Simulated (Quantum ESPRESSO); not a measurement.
## SmS under changes of volume

One of the cells (24.904 Å³/atom); the others are scaled copies at fixed shape and fractional positions:

```
Sm S
1.0
     0.00000    2.92027    2.92027
     2.92027    0.00000    2.92027
     2.92027    2.92027    0.00000
Sm S
1 1
Direct
  0.50000 0.50000 0.50000
  0.00000 0.00000 0.00000
```

```yaml
Program: Quantum ESPRESSO 7.5
Functional: PBE
Potentials_or_basis: SSSP 1.3 efficiency PBE
Cutoff: 748 eV
Density_cutoff: 5987 eV
k_mesh: 8 × 8 × 8
Occupations: fermi-dirac, width 0.05 eV
Spin: collinear spin, ferromagnetic start
Starting_moments: "[5.0, 0.0] μB"
```

```tsv
volume (Å³/atom)	energy over the lowest point (meV/atom)	pressure (GPa)	moment (μB per cell)
23.887	1.53	1.3	5.87
24.396	0.00	-0.1	5.88
24.904	2.40	-1.2	5.89
25.412	?	?	?
25.920	16.91	-3.1	5.92
```

Problem. What does the run at 25.412 Å³/atom give?

Solution. Energy over the lowest point 8.19 meV/atom; pressure -2.2 GPa; moment 5.91 μB per cell.

Worked out: A Birch-Murnaghan fit of order 2 (a polynomial in V^(-2/3)) to the other rows has its minimum at 24.33 Å³/atom with B0 = V·E''(V) = 58 GPa. It gives 8.10 meV/atom at 25.412 Å³/atom, against the run's 8.19, and -dE/dV = -2.3 GPa, against -2.2. A straight line through the other rows of the moment, of slope 0.0247 μB per Å³/atom, gives 5.91 μB, against the run's 5.91.

Energies are extrapolated to zero smearing.

Caveats: the magnetic or orbital state may not be the lowest; without U or exact exchange the f levels are misplaced, which can close gaps and shift moments and volumes.

Timing: 5 timed runs behind this (PBE single point; inputs of 2 atoms) took 2.9 to 3.7 min of wall time each (median 3.3 min), on one thread of Arm Neoverse V1. Launch command: `OMP_NUM_THREADS=1 pw.x -in pw.in > pw.out`. The hosts were shared with other jobs, which can slow a run.
